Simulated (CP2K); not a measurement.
Runs of CP2K 2026.2 on SiO2. It takes space group P3_221 (No. 154, trigonal). Conventional cell: a = 4.917 Å, b = 4.917 Å, c = 5.432 Å, α = 90.00°, β = 90.00°, γ = 120.00°. Si (site symmetry 2) has 4 O at 1.61 to 1.62 Å as nearest neighbours. O (site symmetry 1) has 2 Si at 1.61 to 1.62 Å as nearest neighbours. The cell comes from a database or a generator and needn't be the stable form of this composition.

| level | cutoff of the non-local correlation (Ry) | gap on the mesh (eV) | pressure (GPa) | largest force (eV/Å) |
| --- | --- | --- | --- | --- |
| LDA | - | 6.31 | 4.0 | (c) |
| vdW-DF-cx | 300 | 6.54 | 4.2 | 0.42 |
| BLYP | - | 6.63 | 6.6 | 0.26 |
| PBE | - | (b) | 5.5 | 0.36 |
| PBEsol | - | 6.41 | 4.7 | 0.41 |
| optB88-vdW | 300 | 6.56 | 3.7 | 0.37 |
| SCAN | - | 7.04 | (a) | 0.31 |

Alike in all rows: task single point; potentials or basis POTENTIAL_UZH Si GTH-PBE-q4, O GTH-PBE-q6; DZVP-MOLOPT-PBE-GTH basis; no spin polarisation; cell as given; k mesh 5 × 5 × 4; smearing fermi-dirac 0.05 eV.

**Question.** Fill in the values left out.

**Answer.** (a) 0.7; (b) 6.53; (c) 0.43.

Caveats: an odd mesh through Γ misses points on the zone boundary, where band edges often lie; the basis of atomic orbitals isn't converged, which shifts pressures, moduli and gaps; the potentials were made for another functional, which shifts forces and pressure (some runs).

Wall time of the runs with 9 atoms in the input: LDA single point, 1.7 min; PBEsol single point, 1.9 min; PBE single point, 1.9 min; vdW-DF-cx single point, 2 min; optB88-vdW single point, 2.1 min; BLYP single point, 2.2 min; SCAN single point, 4.8 min. They ran on one thread of Intel Xeon 6975P-C (Granite Rapids). The times give a sense of scale, and aren't a controlled comparison. The hosts were shared with other jobs, which can slow a run.
